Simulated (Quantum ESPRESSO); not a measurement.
# AgAu (R-3m) in Quantum ESPRESSO: further runs

The runs below take AgAu through band structure, with PBEsol.

Program: Quantum ESPRESSO 7.5. These are calculated values, not measurements. Logs are shortened: lines on timing, memory, paths and dates and some standing lists are left out, and cuts for length are marked.

## 1. The crystal as given

The structure is trigonal, space group R-3m (No. 166). The conventional cell has a = 2.915 Å, b = 2.915 Å, c = 14.192 Å, α = 90.00°, β = 90.00°, γ = 120.00°. Around Au (site symmetry -3m) lie 6 Ag at 2.90 Å and 6 Au at 2.92 Å. Ag (site symmetry -3m) is surrounded by 6 Au at 2.90 Å and 6 Ag at 2.92 Å.

The cell comes from a database or a generator and needn't be the stable form of this composition.

## 2. Band structure, PBEsol

The input, pw.in:

```
&CONTROL
  calculation = 'scf'
  prefix = 'pwscf'
  outdir = './tmp'
  pseudo_dir = './pseudo'
  tprnfor = .true.
  tstress = .true.
  disk_io = 'low'
/
&SYSTEM
  ibrav = 0
  celldm(1) = 8
  nat = 2
  ntyp = 2
  ecutwfc = 56
  ecutrho = 448
  nbnd = 22
  occupations = 'smearing'
  smearing = 'fd'
  degauss = 0.00367493
/
&ELECTRONS
  conv_thr = 4d-10
  electron_maxstep = 120
  mixing_beta = 0.5
/
ATOMIC_SPECIES
Au   196.9666 au_pbesol_v1.uspp.F.UPF
Ag   107.8682 ag_pbesol_v1.4.uspp.F.UPF
CELL_PARAMETERS alat
  0.3443052339246   0.1987847194808   1.1174520039864
 -0.3443052339246   0.1987847194808   1.1174520039864
  0.0000000000000  -0.3975694389853   1.1174520039864
ATOMIC_POSITIONS crystal
Au     0.5000000000    0.5000000000    0.5000000000
Ag     0.0000000000    0.0000000000    0.0000000000
K_POINTS automatic
11 11 11 0 0 0
```

The input, pp_density.in:

```
&INPUTPP
  prefix = 'pwscf'
  outdir = './tmp'
  filplot = 'density.dat'
  plot_num = 0
/
&PLOT
  nfile = 1
  filepp(1) = 'density.dat'
  iflag = 3
  output_format = 6
  fileout = 'density.cube'
/
```

The input, pp_potential.in:

```
&INPUTPP
  prefix = 'pwscf'
  outdir = './tmp'
  filplot = 'potential.dat'
  plot_num = 11
/
&PLOT
  nfile = 1
  filepp(1) = 'potential.dat'
  iflag = 3
  output_format = 6
  fileout = 'potential.cube'
/
```

The input, bands.in:

```
&CONTROL
  calculation = 'bands'
  prefix = 'pwscf'
  outdir = './tmp'
  pseudo_dir = './pseudo'
  disk_io = 'low'
  verbosity = 'high'
/
&SYSTEM
  ibrav = 0
  celldm(1) = 8
  nat = 2
  ntyp = 2
  ecutwfc = 56
  ecutrho = 448
  nbnd = 22
  occupations = 'smearing'
  smearing = 'fd'
  degauss = 0.00367493
/
&ELECTRONS
  conv_thr = 1d-08
  electron_maxstep = 120
  mixing_beta = 0.5
  diago_full_acc = .true.
  startingwfc = 'random'
/
ATOMIC_SPECIES
Au   196.9666 au_pbesol_v1.uspp.F.UPF
Ag   107.8682 ag_pbesol_v1.4.uspp.F.UPF
CELL_PARAMETERS alat
  0.3443052339246   0.1987847194808   1.1174520039864
 -0.3443052339246   0.1987847194808   1.1174520039864
  0.0000000000000  -0.3975694389853   1.1174520039864
ATOMIC_POSITIONS crystal
Au     0.5000000000    0.5000000000    0.5000000000
Ag     0.0000000000    0.0000000000    0.0000000000
K_POINTS crystal
60
 0.0000000000  0.0000000000  0.0000000000 1
 0.0625000000  0.0000000000  0.0000000000 1
 0.1250000000  0.0000000000  0.0000000000 1
 0.1875000000  0.0000000000  0.0000000000 1
 0.2500000000  0.0000000000  0.0000000000 1
 0.3125000000  0.0000000000  0.0000000000 1
 0.3750000000  0.0000000000  0.0000000000 1
 0.4375000000  0.0000000000  0.0000000000 1
 0.5000000000  0.0000000000  0.0000000000 1
 0.5000000000  0.0375526971 -0.0375526971 1
 0.5000000000  0.0751053943 -0.0751053943 1
 0.5000000000  0.1126580914 -0.1126580914 1
 0.5000000000  0.1502107886 -0.1502107886 1
 0.5000000000  0.1877634857 -0.1877634857 1
 0.8122365143  0.5000000000  0.1877634857 1
 0.7775435682  0.5000000000  0.2224564318 1
 0.7428506222  0.5000000000  0.2571493778 1
 0.7081576762  0.5000000000  0.2918423238 1
 0.6734647302  0.5000000000  0.3265352698 1
 0.6387717841  0.5000000000  0.3612282159 1
 0.6040788381  0.5000000000  0.3959211619 1
 0.5693858921  0.5000000000  0.4306141079 1
 0.5346929460  0.5000000000  0.4653070540 1
 0.5000000000  0.5000000000  0.5000000000 1
 0.3750000000  0.3750000000  0.3750000000 1
 0.2500000000  0.2500000000  0.2500000000 1
 0.1250000000  0.1250000000  0.1250000000 1
 0.0000000000  0.0000000000  0.0000000000 1
 0.0312619766  0.0000000000 -0.0312619766 1
 0.0625239532  0.0000000000 -0.0625239532 1
 0.0937859299  0.0000000000 -0.0937859299 1
 0.1250479065  0.0000000000 -0.1250479065 1
 0.1563098831  0.0000000000 -0.1563098831 1
 0.1875718597  0.0000000000 -0.1875718597 1
 0.2188338364  0.0000000000 -0.2188338364 1
 0.2500958130  0.0000000000 -0.2500958130 1
 0.2813577896  0.0000000000 -0.2813577896 1
 0.3126197662  0.0000000000 -0.3126197662 1
 0.3438817429  0.0000000000 -0.3438817429 1
 0.6561182571  0.3438817429  0.0000000000 1
 0.6248946057  0.3751053943  0.0000000000 1
 0.5936709543  0.4063290457  0.0000000000 1
 0.5624473029  0.4375526971  0.0000000000 1
 0.5312236514  0.4687763486  0.0000000000 1
 0.5000000000  0.5000000000  0.0000000000 1
 0.6561182571  0.6561182571  0.1877634857 1
 0.6405064314  0.6405064314  0.2189871372 1
 0.6248946057  0.6248946057  0.2502107886 1
 0.6092827800  0.6092827800  0.2814344400 1
 0.5936709543  0.5936709543  0.3126580914 1
 0.5780591286  0.5780591286  0.3438817429 1
 0.5624473029  0.5624473029  0.3751053943 1
 0.5468354771  0.5468354771  0.4063290457 1
 0.5312236514  0.5312236514  0.4375526971 1
 0.5156118257  0.5156118257  0.4687763486 1
 0.5000000000  0.5000000000  0.5000000000 1
 0.5000000000  0.0000000000  0.0000000000 1
 0.6040788381  0.1146272476  0.1146272476 1
 0.7081576762  0.2292544952  0.2292544952 1
 0.8122365143  0.3438817429  0.3438817429 1
```

Potentials or basis: GBRV 1.5 PBEsol.

On the command line:

```bash
OMP_NUM_THREADS=1 mpirun -n 2 pw.x -nk 2 -in pw.in > pw.out
OMP_NUM_THREADS=1 mpirun -n 1 pp.x -in pp_density.in > pp_density.out
OMP_NUM_THREADS=1 mpirun -n 1 pp.x -in pp_potential.in > pp_potential.out
OMP_NUM_THREADS=1 mpirun -n 2 pw.x -nk 2 -in bands.in > bands.out
```

pw.out:

```text
This program is part of the open-source Quantum ESPRESSO suite
     for quantum simulation of materials; please cite
[... 6 lines left out ...]
     using ibrav=0 with symmetry is DISCOURAGED, use correct ibrav instead

     K-points division:     npool     =       2
     Subspace diagonalization in iterative solution of the eigenvalue problem:
     a serial algorithm will be used

     G-vector sticks info
     --------------------
     sticks:   dense  smooth     PW     G-vecs:    dense   smooth      PW
     Sum        1783     895    299                37585    13267    2587

     Using Slab Decomposition

     bravais-lattice index     =            0
     lattice parameter (alat)  =       8.0000  a.u.
     unit-cell volume          =     234.9507 (a.u.)^3
     number of atoms/cell      =            2
     number of atomic types    =            2
     number of electrons       =        30.00
     number of Kohn-Sham states=           22
     kinetic-energy cutoff     =      56.0000  Ry
     charge density cutoff     =     448.0000  Ry
     scf convergence threshold =      4.0E-10
     mixing beta               =       0.5000
     number of iterations used =            8  plain     mixing
     Exchange-correlation= SLA  PW   PSX  PSC
                           (   1   4  10   8   0   0   0)

     celldm(1)=   8.000000  celldm(2)=   0.000000  celldm(3)=   0.000000
     celldm(4)=   0.000000  celldm(5)=   0.000000  celldm(6)=   0.000000

     crystal axes: (cart. coord. in units of alat)
               a(1) = (   0.344305   0.198785   1.117452 )
               a(2) = (  -0.344305   0.198785   1.117452 )
               a(3) = (   0.000000  -0.397569   1.117452 )

     reciprocal axes: (cart. coord. in units 2 pi/alat)
               b(1) = (  1.452200  0.838428  0.298298 )
               b(2) = ( -1.452200  0.838428  0.298298 )
               b(3) = (  0.000000 -1.676856  0.298298 )

     PseudoPot. # 1 for Au read from file:
     au_pbesol_v1.uspp.F.UPF
     Pseudo is Ultrasoft + core correction, Zval = 11.0
     Generated by new atomic code, or converted to UPF format
     Using radial grid of  985 points,  7 beta functions with:
                l(1) =   0
                l(2) =   0
                l(3) =   1
                l(4) =   1
                l(5) =   2
                l(6) =   2
                l(7) =   3
     Q(r) pseudized with  6 coefficients,  rinner =    1.900   1.900   1.900
                                                       1.900   1.900   1.900
                                                       1.900

     PseudoPot. # 2 for Ag read from file:
     ag_pbesol_v1.4.uspp.F.UPF
     Pseudo is Ultrasoft + core correction, Zval = 19.0
     Generated by new atomic code, or converted to UPF format
     Using radial grid of  887 points,  6 beta functions with:
                l(1) =   0
                l(2) =   0
                l(3) =   1
                l(4) =   1
                l(5) =   2
                l(6) =   2
     Q(r) pseudized with  6 coefficients,  rinner =    1.300   1.300   1.300
                                                       1.300   1.300

     atomic species   valence    mass     pseudopotential
     Au               11.00   196.96660     Au( 1.00)
     Ag               19.00   107.86820     Ag( 1.00)

     12 Sym. Ops., with inversion, found

   Cartesian axes

     site n.     atom                  positions (alat units)
         1        Au     tau(   1) = (   0.0000000  -0.0000000   1.6761780  )
         2        Ag     tau(   2) = (   0.0000000   0.0000000   0.0000000  )

     number of k points=   146  Fermi-Dirac smearing, width (Ry)=  0.0037

     Number of k-points >= 100: set verbosity='high' to print them.

     Dense  grid:    37585 G-vectors     FFT dimensions: (  64,  64,  64)

     Smooth grid:    13267 G-vectors     FFT dimensions: (  45,  45,  45)

     Check: negative core charge=   -0.000002

     Initial potential from superposition of free atoms

     starting charge      29.4998, renormalised to      30.0000
     Starting wfcs are   22 randomized atomic wfcs

     Self-consistent Calculation

     iteration #  1     ecut=    56.00 Ry     beta= 0.50
     Davidson diagonalization with overlap
     ethr =  1.00E-02,  avg # of iterations =  5.2

     total energy              =    -410.00909301 Ry
     estimated scf accuracy    <       0.86024743 Ry

     iteration #  2     ecut=    56.00 Ry     beta= 0.50
     Davidson diagonalization with overlap
     ethr =  2.87E-03,  avg # of iterations =  2.0

     total energy              =    -410.26180722 Ry
     estimated scf accuracy    <       0.22136907 Ry

     iteration #  3     ecut=    56.00 Ry     beta= 0.50
     Davidson diagonalization with overlap
     ethr =  7.38E-04,  avg # of iterations =  2.1

     total energy              =    -410.30528878 Ry
     estimated scf accuracy    <       0.01789404 Ry

     iteration #  4     ecut=    56.00 Ry     beta= 0.50
     Davidson diagonalization with overlap
     ethr =  5.96E-05,  avg # of iterations =  2.7

     total energy              =    -410.30905208 Ry
     estimated scf accuracy    <       0.00122913 Ry

     iteration #  5     ecut=    56.00 Ry     beta= 0.50
     Davidson diagonalization with overlap
     ethr =  4.10E-06,  avg # of iterations =  4.5

     total energy              =    -410.30928693 Ry
     estimated scf accuracy    <       0.00018717 Ry

     iteration #  6     ecut=    56.00 Ry     beta= 0.50
     Davidson diagonalization with overlap
     ethr =  6.24E-07,  avg # of iterations =  2.1

     total energy              =    -410.30933350 Ry
     estimated scf accuracy    <       0.00000775 Ry

     iteration #  7     ecut=    56.00 Ry     beta= 0.50
     Davidson diagonalization with overlap
     ethr =  2.58E-08,  avg # of iterations =  2.4

     total energy              =    -410.30933507 Ry
     estimated scf accuracy    <       0.00000012 Ry

     iteration #  8     ecut=    56.00 Ry     beta= 0.50
     Davidson diagonalization with overlap
     ethr =  3.98E-10,  avg # of iterations =  3.8

     total energy              =    -410.30933515 Ry
     estimated scf accuracy    <       0.00000003 Ry

     iteration #  9     ecut=    56.00 Ry     beta= 0.50
     Davidson diagonalization with overlap
     ethr =  1.16E-10,  avg # of iterations =  2.0

     total energy              =    -410.30933516 Ry
     estimated scf accuracy    <          6.6E-10 Ry

     iteration # 10     ecut=    56.00 Ry     beta= 0.50
     Davidson diagonalization with overlap
     ethr =  2.20E-12,  avg # of iterations =  2.3

     End of self-consistent calculation

     Number of k-points >= 100: set verbosity='high' to print the bands.

     the Fermi energy is    15.8649 ev

!    total energy              =    -410.30933516 Ry
     estimated scf accuracy    <          3.1E-11 Ry
     smearing contrib. (-TS)   =      -0.00021583 Ry
     internal energy E=F+TS    =    -410.30911933 Ry

     The total energy is F=E-TS. E is the sum of the following terms:
     one-electron contribution =    -139.16880815 Ry
     hartree contribution      =      92.16845050 Ry
     xc contribution           =     -90.64678233 Ry
     ewald contribution        =    -272.66197935 Ry

     convergence has been achieved in  10 iterations

     Forces acting on atoms (cartesian axes, Ry/au):

     atom    1 type  1   force =     0.00000000    0.00000000    0.00000000
     atom    2 type  2   force =     0.00000000    0.00000000    0.00000000

     Total force =     0.000000     Total SCF correction =     0.000000

     Computing stress (Cartesian axis) and pressure

          total   stress  (Ry/bohr**3)                   (kbar)     P=      -50.83
  -0.00039303  -0.00000000   0.00000000          -57.82       -0.00        0.00
   0.00000000  -0.00039303  -0.00000000            0.00      -57.82       -0.00
  -0.00000000  -0.00000000  -0.00025062           -0.00       -0.00      -36.87

=------------------------------------------------------------------------------=
   JOB DONE.
=------------------------------------------------------------------------------=
```

It took 2.4 min on 2 MPI ranks of Arm Neoverse V2, shared host; peak memory 0.44 GiB.

Results:

| Property | Result |
| --- | --- |
| Free energy | -5582.5429 eV |
| Pressure | -5.1 GPa |
| Band gap on the k mesh | none (metal or under the smearing width) |

Levels at the corners of the path, in eV from the Fermi level:
| point | band 11 | band 12 | band 13 | band 14 | band 15 | band 16 | band 17 | band 18 | band 19 | band 20 |
| --- | --- | --- | --- | --- | --- | --- | --- | --- | --- | --- |
| Γ | -4.63 | -3.46 | -3.46 | -2.38 | -2.38 | -0.66 | 3.31 | 14.46 | 15.44 | 17.22 |
| L | -3.93 | -3.43 | -2.91 | -1.90 | 0.68 | 1.07 | 5.59 | 5.69 | 10.75 | 11.60 |
| B1 | -3.62 | -3.54 | -2.76 | -2.43 | 2.70 | 3.49 | 3.87 | 4.51 | 8.66 | 9.36 |
| B | -3.62 | -3.54 | -2.76 | -2.43 | 2.70 | 3.49 | 3.87 | 4.51 | 8.66 | 9.36 |
| Z | -4.30 | -4.30 | -3.61 | -3.61 | -2.96 | -2.96 | 10.76 | 11.41 | 15.40 | 16.79 |
| Γ | -4.63 | -3.46 | -3.46 | -2.38 | -2.38 | -0.66 | 3.31 | 14.46 | 15.44 | 17.22 |
| X | -3.67 | -3.42 | -2.83 | -2.47 | 2.54 | 3.36 | 4.11 | 5.54 | 7.06 | 10.39 |
| Q | -3.67 | -3.42 | -2.83 | -2.47 | 2.54 | 3.36 | 4.11 | 5.54 | 7.06 | 10.39 |
| F | -2.61 | -2.36 | -2.11 | -1.86 | -0.73 | 1.25 | 2.94 | 6.37 | 10.11 | 10.26 |
| P1 | -2.94 | -2.57 | -2.55 | -1.92 | 0.08 | 0.58 | 3.07 | 7.54 | 10.07 | 10.59 |
| Z | -4.30 | -4.30 | -3.61 | -3.61 | -2.96 | -2.96 | 10.76 | 11.41 | 15.40 | 16.79 |
| L | -3.93 | -3.43 | -2.91 | -1.90 | 0.68 | 1.07 | 5.59 | 5.69 | 10.75 | 11.60 |
| P | -2.94 | -2.57 | -2.55 | -1.92 | 0.08 | 0.58 | 3.07 | 7.54 | 10.07 | 10.59 |

Caveat: spin-orbit coupling is left out, which moves the levels of the heavy elements.

[end of part 1 of 2]
